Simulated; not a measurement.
Ga3Cu under changes of volume

One of the cells (16.428 Å³/atom); the others are scaled copies at fixed shape and fractional positions:

```
CELL_PARAMETERS angstrom
4.03533 0.00000 0.00000
0.00000 4.03533 0.00000
0.00000 0.00000 4.03533
ATOMIC_POSITIONS crystal
Ga 0.50000 0.50000 0.00000
Ga 0.50000 0.00000 0.50000
Ga 0.00000 0.50000 0.50000
Cu 0.00000 0.00000 0.00000
```

The cell comes from a database or a generator and needn't be the stable form of this composition.

```yaml
Program: an electronic-structure code
Functional: PBE
Potentials_or_basis: built-in PAW
Cutoff: "420 eV (not typed: the program's choice for these potentials)"
k_mesh: 7 × 7 × 7
Occupations: fermi-dirac, width 0.05 eV
Spin: no spin polarisation
```

```tsv
volume (Å³/atom)	energy over the lowest point (meV/atom)	pressure (GPa)
15.442	?	?
15.771	6.28	2.9
16.099	1.99	1.5
16.428	0.00	0.4
16.756	0.21	-0.7
17.085	2.71	-1.8
17.413	7.42	-2.8
```

Task: What does the run at 15.442 Å³/atom give?

Result: Energy over the lowest point 13.38 meV/atom; pressure 4.4 GPa.

Worked out: A Birch-Murnaghan fit of order 3 (a polynomial in V^(-2/3)) to the other rows has its minimum at 16.56 Å³/atom with B0 = V·E''(V) = 56 GPa (rough, since the energies scatter). It gives 12.78 meV/atom at 15.442 Å³/atom, against the run's 13.38, and -dE/dV = 3.7 GPa, against 4.4.

Energies are extrapolated to zero smearing.

Run times: 7 timed runs behind this (PBE single point; inputs of 4 atoms) took 1.2 to 2.5 s of wall time each (median 1.4 s), on 2 threads of AMD EPYC 7B13 (Zen 3). Launch command: `dft run input.yaml --threads 2 --pin off --max-ram 5120MiB --backend cpu --events-out ev --progress --plain --runs-dir out`. The hosts were shared, and the program was a development build.
